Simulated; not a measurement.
# TiS2 (P1) in the unnamed code: convergence with wavefunction cutoff

Aim: find how far wavefunction cutoff must go before the results for TiS2 settle, at PBE. This setting moves, with any that are tied to it; all else stays.

All numbers are computed with the unnamed code; they aren't measurements. Logs are shortened: lines on timing, memory, paths and dates and some standing lists are left out, and cuts for length are marked.

## (1) The cell of the first run

The typed cell holds 3 atoms: a = 3.412 Å, b = 3.412 Å, c = 5.695 Å, α = 90.00°, β = 90.00°, γ = 120.00°.

The cell isn't the ideal one: atoms moved at random, drawn with an rms of 0.05 Å.

## (2) With wavefunction cutoff 400 eV

Contents of input.yaml:

```yaml
crystal:
  lattice:
    - [3.412, 0.0, 0.0]
    - [-1.706, 2.9548786777, 0.0]
    - [0.0, 0.0, 5.695]
  atoms:
    - { symbol: Ti, position: [0.017796, -0.002728, -0.000224] }
    - { symbol: S, position: [0.669404, 0.332651, 0.749459] }
    - { symbol: S, position: [0.339829, 0.659527, 0.255537] }
hamiltonian:
  xc: pbe
  pseudopotentials: { kind: paw, source: jth }
kpoints:
  mp_grid: { grid: [7, 7, 4] }
scf:
  occupations: { method: cold, width: 0.05 }
output:
  forces: true
  stress: true
  eigenvalues: true
basis:
  ecutwfc: "400 eV"
```

Potentials or basis: JTH PAW.

Launch:

```console
dft run input.yaml --threads 2 --pin off --max-ram 5632MiB --backend cpu --events-out ev --progress --plain --runs-dir out
```

Run time: 10 s. Hardware: 2 threads of Intel Xeon at 2.50GHz (Skylake/Cascade Lake), shared host; peak memory 0.38 GiB.

What came out:

* Free energy: -4307.0886 eV
* Pressure: -0.3 GPa
* Largest force: 0.454 eV/Å
* Band gap on the k mesh: none (metal or under the smearing width)

## (3) With wavefunction cutoff 500 eV

input.yaml: that of step 2 with these lines changed.

```diff
@@ -21,2 +21,2 @@
 basis:
-  ecutwfc: "400 eV"
+  ecutwfc: "500 eV"
```

Potentials or basis: JTH PAW.

Launch:

```console
dft run input.yaml --threads 2 --pin off --max-ram 5632MiB --backend cpu --events-out ev --progress --plain --runs-dir out
```

Run time: 13 s. Hardware: 2 threads of Intel Xeon at 2.50GHz (Skylake/Cascade Lake), shared host; peak memory 0.42 GiB.

What came out:

* Free energy: -4307.1016 eV
* Pressure: -0.3 GPa
* Largest force: 0.454 eV/Å
* Band gap on the k mesh: none (metal or under the smearing width)

## (4) With wavefunction cutoff 600 eV

input.yaml: that of step 3 with these lines changed.

```diff
@@ -21,2 +21,2 @@
 basis:
-  ecutwfc: "500 eV"
+  ecutwfc: "600 eV"
```

Launch:

```console
dft run input.yaml --threads 2 --pin off --max-ram 5632MiB --backend cpu --events-out ev --progress --plain --runs-dir out
```

Wall time 16 s (2 threads of Intel Xeon at 2.50GHz (Skylake/Cascade Lake), shared host); peak memory 0.46 GiB.

Results:

* Free energy: -4307.1073 eV
* Pressure: -0.4 GPa
* Largest force: 0.456 eV/Å
* Band gap on the k mesh: none (metal or under the smearing width)

## (5) With wavefunction cutoff 700 eV

input.yaml: that of step 4 with these lines changed.

```diff
@@ -21,2 +21,2 @@
 basis:
-  ecutwfc: "600 eV"
+  ecutwfc: "700 eV"
```

Launch:

```console
dft run input.yaml --threads 2 --pin off --max-ram 5632MiB --backend cpu --events-out ev --progress --plain --runs-dir out
```

It took 20 s on 2 threads of Intel Xeon at 2.50GHz (Skylake/Cascade Lake), shared host; peak memory 0.5 GiB.

Results:

| Item | Value |
| --- | --- |
| Free energy | -4307.1089 eV |
| Pressure | -0.4 GPa |
| Largest force | 0.455 eV/Å |
| Band gap on the k mesh | none (metal or under the smearing width) |

## (6) With wavefunction cutoff 850 eV

input.yaml: that of step 5 with these lines changed.

```diff
@@ -21,2 +21,2 @@
 basis:
-  ecutwfc: "700 eV"
+  ecutwfc: "850 eV"
```

Potentials or basis: JTH PAW.

Launch:

```console
dft run input.yaml --threads 2 --pin off --max-ram 5632MiB --backend cpu --events-out ev --progress --plain --runs-dir out
```

Wall time 23 s (2 threads of Intel Xeon at 2.50GHz (Skylake/Cascade Lake), shared host); peak memory 0.59 GiB.

The run converged. Its results:

```yaml
Free_energy: -4307.1125 eV
Pressure: -0.4 GPa
Largest_force: 0.456 eV/Å
Band_gap_on_the_k_mesh: none (metal or under the smearing width)
```

## (7) With wavefunction cutoff 1000 eV

input.yaml: that of step 6 with these lines changed.

```diff
@@ -21,2 +21,2 @@
 basis:
-  ecutwfc: "850 eV"
+  ecutwfc: "1000 eV"
```

Launch:

```console
dft run input.yaml --threads 2 --pin off --max-ram 5632MiB --backend cpu --events-out ev --progress --plain --runs-dir out
```

It took 30 s on 2 threads of Intel Xeon at 2.50GHz (Skylake/Cascade Lake), shared host; peak memory 0.58 GiB.

Results (log left out):

```
Free energy            : -4307.1141 eV
Pressure               : -0.4 GPa
Largest force          : 0.455 eV/Å
Band gap on the k mesh : none (metal or under the smearing width)
```

## (8) With wavefunction cutoff 1200 eV

input.yaml: that of step 7 with these lines changed.

```diff
@@ -21,2 +21,2 @@
 basis:
-  ecutwfc: "1000 eV"
+  ecutwfc: "1200 eV"
```

Launch:

```console
dft run input.yaml --threads 2 --pin off --max-ram 5632MiB --backend cpu --events-out ev --progress --plain --runs-dir out
```

Wall time 39 s (2 threads of Intel Xeon at 2.50GHz (Skylake/Cascade Lake), shared host); peak memory 0.69 GiB.

Results (log left out):

* Free energy: -4307.1150 eV
* Pressure: -0.4 GPa
* Largest force: 0.455 eV/Å
* Band gap on the k mesh: none (metal or under the smearing width)

## (9) With wavefunction cutoff 1400 eV

input.yaml: that of step 8 with these lines changed.

```diff
@@ -21,2 +21,2 @@
 basis:
-  ecutwfc: "1200 eV"
+  ecutwfc: "1400 eV"
```

Potentials or basis: JTH PAW.

Launch:

```console
dft run input.yaml --threads 2 --pin off --max-ram 5632MiB --backend cpu --events-out ev --progress --plain --runs-dir out
```

Run time: 47 s. Hardware: 2 threads of Intel Xeon at 2.50GHz (Skylake/Cascade Lake), shared host; peak memory 0.82 GiB.

Results (log left out):

```yaml
Free_energy: -4307.1157 eV
Pressure: -0.4 GPa
Largest_force: 0.455 eV/Å
Band_gap_on_the_k_mesh: none (metal or under the smearing width)
```

## (10) With wavefunction cutoff 1700 eV

input.yaml: that of step 9 with these lines changed.

```diff
@@ -21,2 +21,2 @@
 basis:
-  ecutwfc: "1400 eV"
+  ecutwfc: "1700 eV"
```

Potentials or basis: JTH PAW.

Launch:

```console
dft run input.yaml --threads 2 --pin off --max-ram 5632MiB --backend cpu --events-out ev --progress --plain --runs-dir out
```

Output:

```text
Warning: the checks of this Ti dataset prove no rule for summing its radial tables, as where they were carried onto another mesh than they were made on, and Gregory's rule is taken, under which a leading mesh point left out moves its sums only by what lay on the interval it spanned. That does not make them correct, and they differ from Quantum ESPRESSO's on this file; a re-export a fraction of a mesh step off can move them. hamiltonian.pseudopotentials.radial_quadrature: simpson_from_first_knot sums it by `pw.x`'s rule; on a PAW file no value gives `pw.x`'s numbers. What more to know: hamiltonian.pseudopotentials.radial_quadrature, in the input reference
Warning: the checks of this S dataset prove no rule for summing its radial tables, as where they were carried onto another mesh than they were made on, and Gregory's rule is taken, under which a leading mesh point left out moves its sums only by what lay on the interval it spanned. That does not make them correct, and they differ from Quantum ESPRESSO's on this file; a re-export a fraction of a mesh step off can move them. hamiltonian.pseudopotentials.radial_quadrature: simpson_from_first_knot sums it by `pw.x`'s rule; on a PAW file no value gives `pw.x`'s numbers. What more to know: hamiltonian.pseudopotentials.radial_quadrature, in the input reference
Warning: RAYON_NUM_THREADS=2 ignored (pool sized by the plan → 2); use --threads N
Engine: dft, x86_64-unknown-linux-gnu
Pseudopotentials: kind: paw
Pseudopotential: Ti, paw, valence charge 12, recommended cutoff 1230 eV (normal), Ti.paw
Pseudopotential: S, paw, valence charge 6, recommended cutoff 780 eV (normal), S.paw
Functional definition: PBE
  parameter kappa = 0.804
  parameter beta = 0.06672455060314922
  exchange = pbe_x(kappa = kappa, mu = beta*pi^2/3)
  correlation = pbe_c(beta = beta)
Crystal: 3 atoms, lattice volume = 57.417 Å³
Basis set: ecut = 1700 eV, 9159 PW (Γ), exchange–correlation on 96×96×160 points (8 copies of the dense FFT grid, shifted against one another)
Bands: 16, of which v1, the nominal top of the filled ones, is band 12 counted from 1 (11 counted from 0)
Symmetry: 1 space group operations
Space group: P1 (ITA 1), of the structure as read, at distance tolerance 3.9e-5 Å
k-points: 99 of 196 (time reversal used)
Non-local potential: Ti, projectors of the file, l = 0: 2, l = 1: 2, l = 2: 2
Non-local potential: S, projectors of the file, l = 0: 2, l = 1: 2
PAW form: soft (Blöchl's): semilocal exchange-correlation on the pseudo side does not see the compensation charge
PAW one-centre angular grid: Ti, 590 points (default); XC on 64 Gauss nodes
PAW one-centre angular grid: S, 110 points (default); XC on 64 Gauss nodes
Initial density: superposition of atomic densities (chi_scale 0.1, normalization cell, long waves kept (reshape's long-wave potential 0.07 eV rms))
Initial wavefunctions: pseudopotential atomic-orbital guess
Functional: x = pbe(κ = 0.804, μ = 0.2195149727645171), c = pbe(β = 0.06672455060314922)
[... 18 lines left out ...]
Fermi energy:    7.961424 eV
Step filling:    the computed levels leave a gap of 0.0106 eV = 0.2 smearing widths at the electron count; against every level under it full and every level over it empty, smearing changes F+E_penalty+E_count by -0.150 meV and its σ→0 estimate by -6.53e-3 meV
--- Per-component energies (eV) ---
  E_band       = -210.791415
  E_kinetic    = 450.449170
  E_local      = -1642.737032  (includes V_loc(G=0)·N_el)
  E_nonlocal   = 184.220713
  E_hartree    = 610.200116
  E_xc         = -289.430293
  E_vxc        = -305.035938  (∫ρ·V_xc dr)
  E_paw        = -2222.512509  (= ΣΔE_a)
  E_vpaw       = -118.093917  (= ΣTr[D̂ρ^β])
  E_aug_tail   = -0.000071  (compensation charges beyond the density's cutoff)
  E_ewald      = -1397.305780
  E_smearing   = -0.000429  (= −TS)
  E_closure    = -0.000000  (closes the sum)
  Σ components = -4307.116114   (vs F -4307.116114, Δ=0.00e0)
--- Forces (eV/Å), atoms counted from 1 ---
  atom   1  Ti    -0.01918711    -0.00279984     0.21039532
  atom   2  S      0.08816489    -0.04952458     0.23660458
  atom   3  S     -0.06897695     0.05232636    -0.44703446
  max |Σ_I F_I| component: 3.46e-5 eV/Å
--- Stress (GPa, compression-positive) ---
       -0.436142       0.216980      -0.586571
        0.216980      -0.244034       0.377536
       -0.586572       0.377536      -0.410269
  P = ⅓ Tr σ = -0.3635 GPa (-3.635 kbar)
--- Band table (eV; the first three rows and the last of 99) ---
  k-point 0: bands = ["-49.7029", "-25.9261", "-25.8815", "-25.8802", "-5.7684", "-4.1002", "2.6255", "5.2538", "5.2822", "7.9435", "7.9941", "8.0134", "8.4992", "8.5250", "8.8286", "11.2727"]
  k-point 1: bands = ["-49.7029", "-25.9262", "-25.8815", "-25.8802", "-5.6146", "-4.3671", "3.2024", "5.2754", "5.3067", "6.7732", "7.9099", "7.9215", "8.4830", "8.5076", "9.2509", "11.4323"]
  k-point 2: bands = ["-49.7029", "-25.9262", "-25.8815", "-25.8802", "-5.3653", "-4.7213", "4.1920", "5.2719", "5.3153", "5.5202", "7.8271", "7.8317", "8.4664", "8.4915", "9.4104", "11.5922"]
  k-point 98: bands = ["-49.6927", "-25.9807", "-25.9170", "-25.9037", "-4.4249", "-3.9225", "3.4149", "3.7793", "4.9596", "5.1959", "5.8945", "6.6425", "8.5362", "9.5352", "9.8425", "10.7390"]
```

Wall time 60 s (2 threads of Intel Xeon at 2.50GHz (Skylake/Cascade Lake), shared host); peak memory 1 GiB.

Results:

```yaml
Free_energy: -4307.1161 eV
Pressure: -0.4 GPa
Largest_force: 0.455 eV/Å
Band_gap_on_the_k_mesh: none (metal or under the smearing width)
```

## (11) Summary

| wavefunction cutoff | energy less the tightest run, at zero smearing (meV/atom) | pressure (GPa) | SCF cycles | CPU time (s) | peak memory (GiB) |
| --- | --- | --- | --- | --- | --- |
| 400 eV | 9.15 | -0.27 | 8 | 16 | 0.38 |
| 500 eV | 4.85 | -0.34 | 8 | 22 | 0.42 |
| 600 eV | 2.94 | -0.36 | 9 | 28 | 0.46 |
| 700 eV | 2.42 | -0.37 | 9 | 36 | 0.5 |
| 850 eV | 1.20 | -0.36 | 8 | 42 | 0.59 |
| 1000 eV | 0.68 | -0.36 | 8 | 52 | 0.58 |
| 1200 eV | 0.39 | -0.36 | 8 | 69 | 0.69 |
| 1400 eV | 0.12 | -0.36 | 8 | 87 | 0.82 |
| 1700 eV | 0.00 | -0.36 | 8 | 110 | 1 |

Against the tightest run, the energy stays within 1 meV/atom from 1000 eV on; the pressure stays within 0.1 GPa from 400 eV on. The tightest run that finished is the yardstick and may itself not be fully converged.
